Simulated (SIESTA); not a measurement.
# MoSe2 under changes of volume

One of the cells (21.829 Å³/atom); the others are scaled copies at fixed shape and fractional positions:

```
Mo Se
1.0
     1.66007    0.95844    6.85979
    -1.66007    0.95844    6.85979
     0.00000   -1.91688    6.85979
Mo Se
1 2
Cartesian
  0.0000 0.0000 13.7215
  0.0000 0.0000 5.2079
  0.0000 0.0000 8.5167
```

Measurements of this composition are mostly on another form, of space group No. 194.

```yaml
Program: SIESTA 5.4.2
Functional: LDA
Potentials_or_basis: PseudoDojo 0.4 standard (LDA files)
Basis: DZP (energy shift 0.003 Ry; two zetas on semicore shells)
Grid_cutoff: 800 Ry
Energy_shift: 0.003 Ry
k_mesh: 9 × 9 × 9
Occupations: fermi-dirac, width 0.05 eV
Spin: no spin polarisation
```

```tsv
volume (Å³/atom)	energy over the lowest point (meV/atom)	pressure (GPa)	gap on the mesh (eV)	largest force (eV/Å)
20.519	26.14	7.8	1.16	1.558
20.956	?	?	?	?
21.392	1.06	1.7	1.12	0.797
21.829	0.00	-0.9	1.11	0.460
22.265	5.53	-3.1	1.09	0.149
22.702	16.92	-5.2	1.07	0.168
23.139	33.57	-7.0	1.06	0.433
```

What does the run at 20.956 Å³/atom give?

Energy over the lowest point 9.47 meV/atom; pressure 4.5 GPa; gap on the mesh 1.14 eV; largest force 1.161 eV/Å.

Worked out: A Birch-Murnaghan fit of order 3 (a polynomial in V^(-2/3)) to the other rows has its minimum at 21.67 Å³/atom with B0 = V·E''(V) = 125 GPa and B' = 4.6 at fixed shape and positions, which overstates the stiffness. It gives 9.46 meV/atom at 20.956 Å³/atom, against the run's 9.47, and -dE/dV = 4.5 GPa, against 4.5. A straight line through the other rows of the gap, of slope -0.842 eV per unit of ln V, gives 1.14 eV, against the run's 1.14.

Energies are extrapolated to zero smearing.

Caveats: an odd mesh through Γ misses points on the zone boundary, where band edges often lie; the basis of atomic orbitals isn't converged, which shifts pressures, moduli and gaps; forces of over 1 eV/Å show positions far from the minimum, so gaps and moduli don't describe the material at rest (some runs). Spin-orbit coupling on Mo, Se is left out.

Cost: 7 timed runs behind this (LDA single point; inputs of 3 atoms) took 5.6 to 7.3 min of wall time each (median 5.9 min), on one thread of Arm Neoverse V1. Launch command of the longest: `siesta MoSe2.fdf > MoSe2.out 2>&1`. The hosts were shared with other jobs, which can slow a run.
